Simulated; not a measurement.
Y2C:

```xyz
3
Lattice="1.8124 1.0464 5.9880 -1.8124 1.0464 5.9880 0.0000 -2.0928 5.9880" Properties=species:S:1:pos:R:3 pbc="T T T"
Y     0.0000    0.0000   13.3305
Y     0.0000    0.0000    4.6335
C     0.0000    0.0000    0.0000
```

Base run:

```yaml
Program: an electronic-structure code
Functional: PBE0
Potentials_or_basis: built-in PAW
Cutoff: 420 eV
Density_cutoff: 1680 eV
k_mesh: 5 × 5 × 5
Occupations: fermi-dirac, width 0.05 eV
Spin: no spin polarisation
```

Its results: band gap on the k mesh 0.78 eV, indirect (least direct gap 1.12 eV); largest force 0.266 eV/Å.

Task: The run is repeated on the same cell with these changes: functional from PBE0 to HSE06 form with a typed share of exact exchange. What comes out?

Result: Band gap on the k mesh none (metal or under the smearing width); largest force 0.441 eV/Å.

Caveats: some runs use coarse meshes; the PAW data sets come from PBE, with cores solved anew for the run's functional, which leaves a small shift of forces and pressure; odd divisions of the mesh miss points on the zone boundary, where band edges often lie, so the gap on the mesh can be too wide (some runs); the density of states is complete only up to the lowest level of the last band computed (some runs).

A k mesh can miss the band edges.

Not every run made on this cell is shown here.

Of two timed runs behind this (inputs of 3 atoms), the shorter took 41 s of wall time and the longer 47 s, on 2 threads of Arm Neoverse V2 or Intel Xeon at 2.7 GHz. Launch command: `dft run input.yaml --threads 2 --pin off --max-ram 5632MiB --backend cpu --events-out ev --progress --plain --runs-dir out`. The hosts were shared, so the times are rough. The program was a development build.
